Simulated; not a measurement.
Theory: DFT PBE, scalar-relativistic, plane waves, PAW. All cells share a 420 eV cutoff and Γ-centred k meshes spaced at most about 0.3 Å⁻¹ (about 0.25 or finer for metals, 2π included). No spin polarisation.

These are static total energies at zero pressure.

Two relaxed structures of SiP2:

A.

```
Si P
1.0
     4.73174    0.00000    0.00000
     0.00000    5.80514    0.00000
     0.00000    0.00000    3.54589
Si P
2 4
Direct
  0.00000 0.00000 0.00000
  0.50000 0.50000 0.50000
  0.18464 0.38910 0.00000
  0.81536 0.61090 0.00000
  0.68464 0.11090 0.50000
  0.31536 0.88910 0.50000
```

B.

```
Si P
1.0
    10.29003    0.00000    0.00000
     0.00000   16.05158    0.00000
     0.00000    0.00000    3.45383
Si P
8 16
Direct
  0.59421 0.83225 0.00000
  0.40579 0.16775 0.00000
  0.09421 0.66775 0.00000
  0.90579 0.33225 0.00000
  0.81040 0.73241 0.50000
  0.18960 0.26759 0.50000
  0.31040 0.76759 0.50000
  0.68960 0.23241 0.50000
  0.67644 0.70097 0.00000
  0.32356 0.29903 0.00000
  0.17644 0.79903 0.00000
  0.82356 0.20097 0.00000
  0.76284 0.92480 0.00000
  0.23716 0.07520 0.00000
  0.26284 0.57520 0.00000
  0.73716 0.42480 0.00000
  0.87911 0.87119 0.50000
  0.12089 0.12881 0.50000
  0.37911 0.62881 0.50000
  0.62089 0.37119 0.50000
  0.96532 0.63094 0.50000
  0.03468 0.36906 0.50000
  0.46532 0.86906 0.50000
  0.53468 0.13094 0.50000
```

**Question.** Which would you expect to be lower, and how large is the difference?

**Answer.** B is lower, by 42 meV/atom. A has the marcasite type, space group Pnnm (No. 58), 16.2 Å³/atom and no gap on its mesh; B has space group Pbam (No. 55), 23.8 Å³/atom and a gap of 1.45 eV. Counting P atoms around Si (those within 1.25 times the shortest such distance or 1.15 times the sum of covalent radii), A has Si 6 and B has Si 4. A holds P–P pairs (shortest 2.17 Å); B holds P–P chains (shortest 2.27 Å). In A, Si is surrounded by 6 P at 2.41–2.42 Å; around P lie 1 P at 2.17 Å and 3 Si at 2.41–2.42 Å. In B, Si on its first site has 4 P at 2.26–2.28 Å; Si on its second site is surrounded by 4 P at 2.27–2.34 Å; around P on its first site lie 3 Si at 2.27 Å; 3 more sites not described. Origin: A, invented; B, reached from a Materials Project cell.

No dispersion correction is applied, so the spacing and binding between layers, chains or molecules are poorly described (Pbam), and this can change margins and order among such cells. Kohn–Sham gaps at this level usually fall short of measured ones. Cells relaxed within their symmetry can be saddle points.
